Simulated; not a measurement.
# Relaxation: LuVO₄

The command:

```bash
dft run input.yaml --threads 2 --pin off --max-ram 4096MiB --backend cpu --events-out ev --progress --plain --runs-dir out
```

Input:

```yaml
crystal:
  lattice:
    - [-3.55323332, 3.55323332, 3.17483167]
    - [3.55323332, -3.55323332, 3.17483167]
    - [3.55323332, 3.55323332, -3.17483167]
  atoms:
    - { symbol: Lu, position: [0.875, 0.125, 0.75] }
    - { symbol: Lu, position: [0.125, 0.875, 0.25] }
    - { symbol: V, position: [0.625, 0.375, 0.25] }
    - { symbol: V, position: [0.375, 0.625, 0.75] }
    - { symbol: O, position: [0.6467, 0.2088, 0.4379] }
    - { symbol: O, position: [0.2088, 0.2709, 0.5621] }
    - { symbol: O, position: [0.2709, 0.2088, 0.0621] }
    - { symbol: O, position: [0.2088, 0.6467, 0.9379] }
    - { symbol: O, position: [0.3533, 0.7912, 0.5621] }
    - { symbol: O, position: [0.7912, 0.3533, 0.0621] }
    - { symbol: O, position: [0.7291, 0.7912, 0.9379] }
    - { symbol: O, position: [0.7912, 0.7291, 0.4379] }
kpoints:
  mp_grid: { grid: [4, 4, 4], shift: [0, 0, 0] }
magnetization:
  spin_polarized: true
scf:
  occupations: { method: fermi_dirac }
  lower_state_search: "off"
hamiltonian:
  pseudopotentials: { kind: paw }
  xc: pbe
  hubbard:
    projectors: all-electron-ortho-atomic
    sites: [{ species: V, l: d, u_eff: 4.05 }]
basis:
  ecutwfc: 420
  fft_grid_basis: typed
relax:
  max_steps: 40
  cell: { p_target: 0.0 }
output:
  forces: true
  stress: true
  eigenvalues: true
  bader: true
  populations: true
  elf: true
  write_potential: true
  volumetric_format: npy
  dos:
    e_range: [-12, 8]
    de: 0.05
    projected: { site_lists: { Lu: [Lu], O: [O], V: [V] } }
  write_density: true
checkpoint:
  read: saved_state
```

Origin of the cell: a database entry, scaled a little.

The smearing width isn't typed, so it takes its default of 0.1 eV.

The saved state is a converged single point of the same cell.

Steps («new basis» is an SCF on plane waves selected anew at the same cell):

| step | ΔF (meV/atom) | max force component (eV/Å) | P (GPa) | volume (Å³) | SCF iterations | step was |
| --- | --- | --- | --- | --- | --- | --- |
| 1 | 0.0 | 0.912 | 0.37 | 160.33 | 9 | accepted |
| 2 | -12.1 | 0.125 | 3.77 | 153.94 | 10 | accepted |
| 3 | -16.6 | 0.121 | 0.86 | 156.96 | 8 | accepted |
| 4 | -16.9 | 0.040 | 0.07 | 157.59 | 7 | accepted |
| 5 | -17.0 | 0.030 | -0.08 | 157.79 | 7 | accepted |
| 6 | -17.0 | 0.000 | 0.00 | 157.82 | 6 | accepted |
| 7 | -16.3 | 0.001 | -0.10 | 157.82 | 8 | new basis |
| 8 | -16.3 | 0.000 | 0.00 | 157.72 | 6 | accepted |
| 9 | -16.3 | 0.000 | 0.00 | 157.72 | 7 | new basis |

Step 1, with forces in eV/Å:

```xyz
12
Lattice="-3.553 3.553 3.175 3.553 -3.553 3.175 3.553 3.553 -3.175" Properties=species:S:1:pos:R:3:forces:R:3 pbc="T T T" step=1
Lu    0.000    5.330    0.794    0.000    0.000    0.000
Lu    3.553   -1.777    2.381    0.000    0.000    0.000
V     0.000    1.777    2.381    0.000    0.000    0.000
V     3.553    1.777    0.794    0.000    0.000    0.000
O     0.000    3.112    1.326    0.000    0.653   -0.912
O     2.218    1.777   -0.262   -0.653    0.000   -0.912
O     0.000    0.441    1.326    0.000   -0.653   -0.912
O     4.889    1.777   -0.262    0.653    0.000   -0.912
O     3.553    0.441    1.849    0.000   -0.653    0.912
O    -1.335    1.777    3.436   -0.653    0.000    0.912
O     3.553    3.112    1.849    0.000    0.653    0.912
O     1.335    1.777    3.436    0.653    0.000    0.912
```

Step 2, with forces in eV/Å:

```xyz
12
Lattice="-3.531 3.531 3.087 3.531 -3.531 3.087 3.531 3.531 -3.087" Properties=species:S:1:pos:R:3:forces:R:3 pbc="T T T" step=2
Lu    0.000    5.296    0.772    0.000    0.000    0.000
Lu    3.531   -1.765    2.316    0.000    0.000    0.000
V     0.000    1.765    2.316    0.000    0.000    0.000
V     3.531    1.765    0.772    0.000    0.000    0.000
O     0.000    3.101    1.241    0.000   -0.112   -0.125
O     2.195    1.765   -0.303    0.112    0.000   -0.125
O     0.000    0.430    1.241    0.000    0.112   -0.125
O     4.866    1.765   -0.303   -0.112    0.000   -0.125
O     3.531    0.430    1.846    0.000    0.112    0.125
O    -1.335    1.765    3.390    0.112    0.000    0.125
O     3.531    3.101    1.846    0.000   -0.112    0.125
O     1.335    1.765    3.390   -0.112    0.000    0.125
```

Step 3, with forces in eV/Å:

```xyz
12
Lattice="-3.535 3.535 3.139 3.535 -3.535 3.139 3.535 3.535 -3.139" Properties=species:S:1:pos:R:3:forces:R:3 pbc="T T T" step=3
Lu    0.000    5.303    0.785    0.000    0.000    0.000
Lu    3.535   -1.768    2.354    0.000    0.000    0.000
V     0.000    1.768    2.354    0.000    0.000    0.000
V     3.535    1.768    0.785    0.000    0.000    0.000
O     0.000    3.095    1.262    0.000    0.000   -0.121
O     2.208    1.768   -0.307    0.000    0.000   -0.121
O     0.000    0.441    1.262    0.000    0.000   -0.121
O     4.863    1.768   -0.307    0.000    0.000   -0.121
O     3.535    0.441    1.877    0.000    0.000    0.121
O    -1.327    1.768    3.447    0.000    0.000    0.121
O     3.535    3.095    1.877    0.000    0.000    0.121
O     1.327    1.768    3.447    0.000    0.000    0.121
```

Step 4, with forces in eV/Å:

```xyz
12
Lattice="-3.539 3.539 3.145 3.539 -3.539 3.145 3.539 3.539 -3.145" Properties=species:S:1:pos:R:3:forces:R:3 pbc="T T T" step=4
Lu    0.000    5.309    0.786    0.000    0.000    0.000
Lu    3.539   -1.770    2.359    0.000    0.000    0.000
V     0.000    1.770    2.359    0.000    0.000    0.000
V     3.539    1.770    0.786    0.000    0.000    0.000
O     0.000    3.094    1.258    0.000   -0.040   -0.016
O     2.215    1.770   -0.315    0.040    0.000   -0.016
O     0.000    0.445    1.258    0.000    0.040   -0.016
O     4.863    1.770   -0.315   -0.040    0.000   -0.016
O     3.539    0.445    1.887    0.000    0.040    0.016
O    -1.324    1.770    3.460    0.040    0.000    0.016
O     3.539    3.094    1.887    0.000   -0.040    0.016
O     1.324    1.770    3.460   -0.040    0.000    0.016
```

Step 5, with forces in eV/Å:

```xyz
12
Lattice="-3.543 3.543 3.143 3.543 -3.543 3.143 3.543 3.543 -3.143" Properties=species:S:1:pos:R:3:forces:R:3 pbc="T T T" step=5
Lu    0.000    5.314    0.786    0.000    0.000    0.000
Lu    3.543   -1.771    2.357    0.000    0.000    0.000
V     0.000    1.771    2.357    0.000    0.000    0.000
V     3.543    1.771    0.786    0.000    0.000    0.000
O     0.000    3.094    1.253    0.000   -0.030    0.009
O     2.220    1.771   -0.318    0.030    0.000    0.009
O     0.000    0.449    1.253    0.000    0.030    0.009
O     4.866    1.771   -0.318   -0.030    0.000    0.009
O     3.543    0.449    1.889    0.000    0.030   -0.009
O    -1.323    1.771    3.461    0.030    0.000   -0.009
O     3.543    3.094    1.889    0.000   -0.030   -0.009
O     1.323    1.771    3.461   -0.030    0.000   -0.009
```

Step 7, with forces in eV/Å:

```xyz
12
Lattice="-3.545 3.545 3.139 3.545 -3.545 3.139 3.545 3.545 -3.139" Properties=species:S:1:pos:R:3:forces:R:3 pbc="T T T" step=7
Lu    0.000    5.318    0.785    0.000    0.000    0.000
Lu    3.545   -1.773    2.354    0.000    0.000    0.000
V     0.000    1.773    2.354    0.000    0.000    0.000
V     3.545    1.773    0.785    0.000    0.000    0.000
O     0.000    3.095    1.251    0.000   -0.001    0.001
O     2.223    1.773   -0.319    0.001    0.000    0.001
O     0.000    0.451    1.251    0.000    0.001    0.001
O     4.867    1.773   -0.319   -0.001    0.000    0.001
O     3.545    0.451    1.889    0.000    0.001   -0.001
O    -1.322    1.773    3.458    0.001    0.000   -0.001
O     3.545    3.095    1.889    0.000   -0.001   -0.001
O     1.322    1.773    3.458   -0.001    0.000   -0.001
```

Step 9, with forces in eV/Å:

```xyz
12
Lattice="-3.545 3.545 3.138 3.545 -3.545 3.138 3.545 3.545 -3.138" Properties=species:S:1:pos:R:3:forces:R:3 pbc="T T T" step=9
Lu    0.000    5.317    0.784    0.000    0.000    0.000
Lu    3.545   -1.772    2.353    0.000    0.000    0.000
V     0.000    1.772    2.353    0.000    0.000    0.000
V     3.545    1.772    0.784    0.000    0.000    0.000
O     0.000    3.094    1.250    0.000    0.000    0.000
O     2.223    1.772   -0.319    0.000    0.000    0.000
O     0.000    0.451    1.250    0.000    0.000    0.000
O     4.867    1.772   -0.319    0.000    0.000    0.000
O     3.545    0.451    1.888    0.000    0.000    0.000
O    -1.322    1.772    3.457    0.000    0.000    0.000
O     3.545    3.094    1.888    0.000    0.000    0.000
O     1.322    1.772    3.457    0.000    0.000    0.000
```

- Free energy lowered by: 16.3 meV/atom
- Volume change: -1.63 %
- Final pressure: 0.00 GPa
- Relaxation steps listed: 9
- Gap on the mesh: 3.01 eV

Caveats: no spin-orbit coupling, though heavy elements are present; spin is on but no moment was typed; the relaxation held the start's symmetry, so the end may be a saddle point.

It ran for 2.4 min on 2 threads of Arm Neoverse V1, on a shared host, peak memory 0.74 GiB, from a saved density.
